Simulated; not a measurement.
**Structures of Ti2Sn: which is lowest?**

Plane-wave DFT with scalar-relativistic PAW potentials, cutoff 420 eV, Γ-centred meshes chosen by cell and gap, Gaussian smearing with energies taken to zero width. Every cell was relaxed (cell and atoms) in a run of its own, within the symmetry of its start. Functional: PBEsol.

Relaxed structures (starts from databases or built by putting these elements on another compound's sites):
A. R-3m, 3 atoms in the computed cell, a = 3.070 Å, c = 20.666 Å; sites (symmetry × multiplicity) Ti 3m × 6, Sn -3m × 3; start: built
B. P6_3/mmc, 6 atoms in the computed cell, a = 4.693 Å, c = 5.565 Å; sites (symmetry × multiplicity) Ti -3m. × 2 + -6m2 × 2, Sn -6m2 × 2; start: database

**Question.** Rank them by energy. Could pressure change the order?

**Answer.**
| structure | group | E − E(lowest) (meV/atom) | V (Å³/atom) | gap on mesh (eV) |
| --- | --- | --- | --- | --- |
| B | P6_3/mmc | 0.0 | 17.69 | 0.00 |
| A | R-3m | 294 | 18.74 | 0.00 |

B is lowest, 294 meV/atom under A. The lowest is also the densest of these, so pressure wouldn't bring one of the others in at first order. Other structures may lie lower than all of these, and vibrations aren't counted.

Run times: of two timed runs behind this (PBEsol cell relaxation; inputs of 3 to 6 atoms), the shorter took 99 s of wall time and the longer 3.5 min, on one thread of Arm Neoverse V1 or Intel Xeon Platinum 8259CL (Skylake/Cascade Lake). The hosts were shared, and the program was a development build.
